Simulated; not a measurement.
A first try at a projected density of states of HgTe, space group P3_121, using the program through its Python package.

`run_pdos.py`:
```python
'''Which atoms and shells make the states of HgTe.'''

import dft as az
import matplotlib.pyplot as plt
import numpy as np

KMESH = (6, 6, 2)
XC = 'lda'
ECUT = 470
EXTRA_BANDS = 18

hgte = (
    az.Lattice.from_parameters(4.655438, 4.655438, 10.423189, alpha=90.0, beta=90.0, gamma=120.0)
    .atom('Hg', (0.316142, 0.316142, 0.0))
    .atom('Hg', (0.0, 0.683858, 2 / 3))
    .atom('Hg', (0.683858, 0.0, 1 / 3))
    .atom('Te', (0.485571, 0.485571, 0.5))
    .atom('Te', (0.0, 0.514429, 1 / 6))
    .atom('Te', (0.514429, 0.0, 5 / 6))
)

setup = (
    hgte.calculation()
    .kpoints(mesh=KMESH)
    .occupations(az.OccupationsMethod.FIXED)
    .functional(XC)
    .basis(ECUT)
    .scf(extra_bands=EXTRA_BANDS)
    .density_of_states(projected=True, method='smearing', broadening_width=0.15, energy_step=0.1)
)
planned = setup.session().plan(threads=1)
facts = planned.describe()
print('plan:', facts['n_bands'], 'bands,', len(facts['kpoints_frac']), 'k-points, plane waves', facts['n_pw_range'], 'grid', facts['fft_dense'])
out = planned.execute()
data = out.report

dos = out.density_of_states()
energy = np.asarray(dos.energies_ev)
curves = {}
for site in out.projected_density_of_states().sites:
    for shell in site.shells:
        weight = sum(np.sum(curve.g_bin_mean_per_ev, axis=0) for curve in shell.curves)
        name = f'{site.species} {shell.label}'
        curves[name] = curves.get(name, 0) + weight

window = (energy > -10) & (energy < 4)
fig, ax = plt.subplots(figsize=(5.5, 3.5))
for name, g in curves.items():
    if g[window].max() > 0.05:
        ax.plot(energy[window], g[window], label=name, lw=1)
        print(f'{name:8s} peak {g[window].max():7.3f} states/eV at {energy[window][g[window].argmax()]:6.2f} eV')
ax.set(xlabel='E - E_F (eV)', ylabel='states/eV')
ax.legend(fontsize=7)
fig.tight_layout()
fig.savefig('pdos.png', dpi=100)
```

Output of `python run_pdos.py`:
```text
plan: 72 bands, 14 k-points, plane waves [4510, 4548] grid [36, 36, 75]
Hg 6S    peak   2.656 states/eV at   3.95 eV
Hg 5D    peak  40.450 states/eV at   2.25 eV
Te 5S    peak   6.879 states/eV at  -2.25 eV
Te 5P    peak   2.092 states/eV at   3.95 eV
```

No error stopped it. What is wrong with the input all the same?

The fault: the energies of the density of states are absolute, and the Fermi level isn't subtracted. Mended:

```diff
--- before
+++ after
@@ -37,3 +37,3 @@
 dos = out.density_of_states()
-energy = np.asarray(dos.energies_ev)
+energy = np.asarray(dos.energies_ev) - dos.fermi_ev
 curves = {}
```

With that change:

```console
$ python run_pdos.py
plan: 72 bands, 14 k-points, plane waves [4510, 4548] grid [36, 36, 75]
Hg 6S    peak   2.970 states/eV at  -4.60 eV
Hg 5D    peak  40.450 states/eV at  -6.50 eV
Te 5S    peak   0.404 states/eV at  -6.30 eV
Te 5P    peak   5.732 states/eV at  -1.50 eV
```

What to keep in mind:
- Spin-orbit coupling, left out here, can change this gap by several tenths of an eV, and inverted bands can meet off the mesh.
- Peaks are the largest values inside the energy window taken; deeper bands lie outside it.
- The crystal has a gap of about 0.57 eV on the mesh; any density of states at or just above the Fermi level is the tail of the broadening.
- Spin-orbit coupling, which matters for elements this heavy, is left out.
- This cell is a computed structure, which may not be the phase found in nature.
- Curves are summed over the cell's atoms. Only shells that the potentials hold have channels, so projections don't add up to the total, least of all where a shell is missing (p of most metals); heights and places of peaks move with the mesh.
- The computed bands are complete only to about 8.0 eV above the Fermi level; beyond that the density of states is undercounted.
- Timing: 24 s on 1 thread of Arm Neoverse V1 (shared host), peak memory 0.58 GiB.
